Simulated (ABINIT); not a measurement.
The system is SrC2.

```
CELL_PARAMETERS angstrom
-2.05715 2.05715 3.38300
2.05715 -2.05715 3.38300
2.05715 2.05715 -3.38300
ATOMIC_POSITIONS crystal
Sr 0.00000 0.00000 0.00000
C 0.58800 0.58800 0.00000
C 0.41200 0.41200 0.00000
```

| Property | Result |
| --- | --- |
| Program | ABINIT 10.8.3 (patched build) |
| Task | relaxation of cell and atoms |
| Functional | PBEsol |
| Potentials or basis | PseudoDojo NC SR PBEsol v0.4.1 standard |
| Cutoff | 1116 eV |
| k mesh | 7 × 7 × 7 |
| Occupations | fermi-dirac, width 0.05 eV |
| Spin | no spin polarisation |

At the start: pressure 5.3 GPa; volume 19.09 Å³/atom.

Task: Where does the relaxation end?

Result: Over 14 steps the energy falls by 80.6 meV/atom and the volume is 18.45 Å³/atom (-3.4 %); space group I4/mmm (No. 139, to 0.05 Å).

Step by step:
| step | energy change (eV) | largest force (eV/Å) | pressure (GPa) | volume (Å³) |
| --- | --- | --- | --- | --- |
| 1 | 0.0000 | 6.8506 | 5.27 | 57.27 |
| 2 | 0.0609 | 5.3355 | -8.38 | 58.18 |
| 3 | -0.2184 | 1.2709 | -3.14 | 57.38 |
| 4 | -0.2335 | 0.5251 | -0.78 | 56.86 |
| 5 | -0.2364 | 0.1401 | -1.05 | 56.71 |
| 6 | -0.2395 | 0.1410 | -0.88 | 56.18 |
| 7 | -0.2412 | 0.1660 | -0.34 | 55.57 |
| 8 | -0.2415 | 0.0627 | -0.06 | 55.39 |
| 9 | -0.2416 | 0.0046 | 0.02 | 55.37 |
| 10 | -0.2416 | 0.0250 | 0.05 | 55.36 |
| 11 | -0.2416 | 0.0322 | 0.04 | 55.35 |
| 12 | -0.2416 | 0.0139 | 0.02 | 55.35 |
| 13 | -0.2416 | 0.0020 | 0.00 | 55.35 |
| 14 | -0.2417 | 0.0001 | 0.00 | 55.35 |

Final structure:
```
CELL_PARAMETERS angstrom
-2.02556 2.02556 3.37239
2.02556 -2.02556 3.37239
2.02556 2.02556 -3.37239
ATOMIC_POSITIONS crystal
Sr 0.00000 0.00000 0.00000
C 0.59357 0.59357 0.00000
C 0.40643 0.40643 0.00000
```

The PBEsol cell relaxation behind this (3 atoms in its input) needed 8.8 min on 4 MPI ranks of AMD EPYC 7R43 (Zen 3). The command was `mpirun --bind-to none -np 4 abinit run.abi > log 2>&1`. The host was shared, so the time is rough.
